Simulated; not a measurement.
Calculated core-level photoemission for LuN

Cell: a computed structure from the Materials Project (it need not be an observed phase), taken as it stands, repeated to a supercell; a hole's nearest image is 6.7 Å away.

Space group Fm-3m (No. 225); a = 4.7240 Å.

```csv
site,Wyckoff,site symmetry,x,y,z
Lu1,4a,m-3m,0.0000,0.0000,0.0000
N9,4b,m-3m,0.5000,0.5000,0.5000
```

One atom of each set is listed; the run and its k-mesh use a cell of 16 atoms with edges of 6.68, 6.68, 6.68 Å.

Level of theory: DFT, PBE, plane waves and PAW, scalar-relativistic, 420 eV cutoff, Γ-centred 5×5×5 k-points, Fermi–Dirac smearing 0.05 eV.

Each value is a total-energy difference between the cell with one core hole and the ground state (ΔSCF), counted from the Fermi energy. 

(1) Give the N 1s lines of each distinct site.

Absolute PBE values can be off by an eV or more. Multiplets, satellites and widths aren't calculated.

Hardware: 1 thread of Intel Xeon Platinum 8488C (Sapphire Rapids) (x86_64; 48 cores open to the job, memory cap 3.0 GiB, no GPU), a shared host with a load of 0.3 a core. Wall time 77 s, CPU time 77 s, peak memory 1 GiB.

## Answers

(1) 

| line | atom | first shell | E_B (eV) |
| --- | --- | --- | --- |
| N 1s | 9 | 6 Lu at 2.36 Å | 395.2 |
